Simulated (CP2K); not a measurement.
**Ru in CP2K: the effect of functional**

The system is Ru.

```
Ru
1.0
     2.70580    0.00000    0.00000
    -1.35290    2.34329    0.00000
     0.00000    0.00000    4.28190
Ru
2
Direct
  0.66667 0.33333 0.75000
  0.33333 0.66667 0.25000
```

Alike in all runs:

```yaml
Program: CP2K 2026.2
Task: band structure
Potentials_or_basis: POTENTIAL_UZH Ru GTH-PBE-q16; TZVP-MOLOPT-PBE-GTH basis
Density_cutoff: 9184 eV
k_mesh: 11 × 11 × 6
Occupations: fermi-dirac, width 0.05 eV
Spin: no spin polarisation
```

```tsv
functional	pressure (GPa)
LDA	-7.9
PBEsol	?
vdW-DF2	30.9
AM05	-4.8
OLYP	0.5
SCAN	-3.6
```

Question: What does the run with functional PBEsol give?

Answer: Pressure -2.8 GPa.

Caveats: the potentials were made for another functional, which shifts forces and pressure; the basis of atomic orbitals isn't converged, which shifts pressures, moduli and gaps; the pressure on the cell as given is tens of GPa (some runs).

Runs at the PBE level aren't shown here.

Run times: 6 timed runs behind this (inputs of 2 atoms) took 84 s to 3.9 min of wall time each (median 85 s), on one thread of Arm Neoverse V2. Among them: LDA band structure, 84 s; SCAN band structure, 3.9 min. Each time covers all that its run computed. The hosts were shared with other jobs, which can slow a run.
